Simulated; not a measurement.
# How far is PAW off for ZnNi?

```
Zn Ni
1.0
     2.69658    0.00000    0.00000
     0.00000    2.69658    0.00000
     0.00000    0.00000    3.18195
Zn Ni
1 1
Direct
  0.50000 0.50000 0.50000
  0.00000 0.00000 0.00000
```

Atoms are numbered in the order listed.

The conventional cell has a = 2.697 Å, b = 2.697 Å, c = 3.182 Å, α = 90.00°, β = 90.00°, γ = 90.00°. Zn (atom 1) is surrounded by 8 Ni at 2.48 Å and 4 Zn at 2.70 Å. Around Ni (atom 2) lie 8 Zn at 2.48 Å and 4 Ni at 2.70 Å.

The cell is the one relaxed in the Materials Project (mp-429), not relaxed further here; entries there can be hypothetical.

Spin polarisation is left out, and whether a magnetic state lies lower isn't shown here.

All numbers are computed: DFT, PBE, PAW with the program's default frozen-core files, scalar-relativistic; DFT, PBE, all-electron LAPW, scalar-relativistic.

For PAW: a Γ-centred 12×12×10 k mesh, Fermi–Dirac smearing of 0.03 eV, cutoff 420 eV, no spin polarisation. LAPW targets a basis error of 1 meV/atom. The runs share mesh, smearing and spin set-up. Plane-wave (PAW) pressures include the program's estimate of the Pulay term.

Stress and pressure are positive in compression.

Levels count from the Fermi level.

```csv
quantity,PAW,LAPW
pressure (GPa),6.97,6.97
stress xx (GPa),6.49,6.49
stress zz (GPa),7.95,7.94
highest filled level at Γ (eV),-0.778,-0.777
lowest empty level at Γ (eV),3.636,3.632
highest filled level at Z (eV),-0.828,-0.827
lowest empty level at Z (eV),14.188,14.197
```

PAW's pressure differs from the LAPW value by about 0.01 GPa or less.

Cost: of two timed runs behind this (inputs of 2 atoms), the shorter took 3.9 s of wall time and the longer 20 s, on one thread (processor not recorded). The program was a development build.
